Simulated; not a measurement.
# ZrGeSe (P4/nmm)

Computed with DFT PBEsol, scalar-relativistic, plane waves, PAW.

Cutoff 420 eV; k points 10×10×6 on the computed 6-atom cell (Γ-centred); Gaussian smearing, width 0.10 eV; no spin polarisation.

The structure is relaxed at this level of theory with its symmetry kept. Whether it is the stable form of this composition wasn't checked.

```
Zr Ge Se
1.0
     3.68081    0.00000    0.00000
     0.00000    3.68081    0.00000
     0.00000    0.00000    8.26707
Zr Ge Se
2 2 2
Direct
  0.00000 0.50000 0.26306
  0.50000 0.00000 0.73694
  0.00000 0.00000 0.00000
  0.50000 0.50000 0.00000
  0.00000 0.50000 0.61998
  0.50000 0.00000 0.38002
```

| Property | Result |
| --- | --- |
| Space group | P4/nmm (No. 129) |
| Volume per atom | 18.67 Å³ |
| Formation energy from the elements' standard states (uncorrected) | -1.141 eV/atom |
| Kohn–Sham band gap | none (metal) |
| Density of states at the Fermi level | 0.42 states/eV per cell |
| Löwdin character within 0.5 eV of the Fermi level | Zr 4d 66 %, Ge 4p 14 %, Se 4p 9 % |
| Bulk modulus | 116 GPa |
| Its pressure derivative | 4.9 |
| Bader charges (e) | Zr (2 in the cell) 1.56, Ge (2 in the cell) -0.55, Se (2 in the cell) -1.01 |

Cost: 6 runs of about 13 core-minutes in all, on Arm Neoverse V2 (shared hosts).